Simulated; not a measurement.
## MgBr2

```
CELL_PARAMETERS angstrom
3.81000 0.00000 0.00000
-1.90500 3.29956 0.00000
0.00000 0.00000 6.26000
ATOMIC_POSITIONS crystal
Mg 0.00000 0.00000 0.00000
Br 0.33333 0.66667 0.25000
Br 0.66667 0.33333 0.75000
```

Atoms are numbered in the order listed.

The cell is COD entry 9009107, as deposited and not checked against the literature; nothing was relaxed. Its inner coordinates are ideal values, not refined ones.

Methods: DFT, PBE, all-electron LAPW, scalar-relativistic; DFT, PBE, PAW with the program's default frozen-core files, scalar-relativistic.

For LAPW: a Γ-centred 9×9×5 k mesh, Fermi–Dirac smearing of 0.02 eV, basis error target 1 meV/atom, no spin polarisation. PAW takes a cutoff of 420 eV at this cell. The runs share mesh, smearing and spin set-up. Values come from LAPW unless marked.

| Item | Value |
| --- | --- |
| Stress xx, yy, zz (compression positive) | 1.15, 1.15, 0.07 GPa |
| Largest force | 0.0135 Ry/bohr on Br2 |
| Bader charges (from the PAW run) | Mg1 +1.67, Br2 -0.83 e |
| Volume per atom | 26.23 Å³ |

(1) Pressure at this cell: what does the calculation give?

(2) Give the computed value. Löwdin charges (with 0.20 e of the cell spilling out of the atomic basis, so their sizes and signs hang on that basis).

(3) Give the computed value. Band gap.

## Answers

(1) 0.79 GPa.

(2) Mg1 1.42, Br2 -0.61 e.

(3) 4.27 eV, direct at Γ.

Timing: of two timed runs behind this (inputs of 3 atoms), the shorter took 17 s of wall time and the longer 18 s, on one thread (processor not recorded). Launch command: `dft run input.yaml --threads 1 --pin off --max-ram 3072MiB --backend cpu --events-out ev --progress --plain --runs-dir out`. The program was a development build.
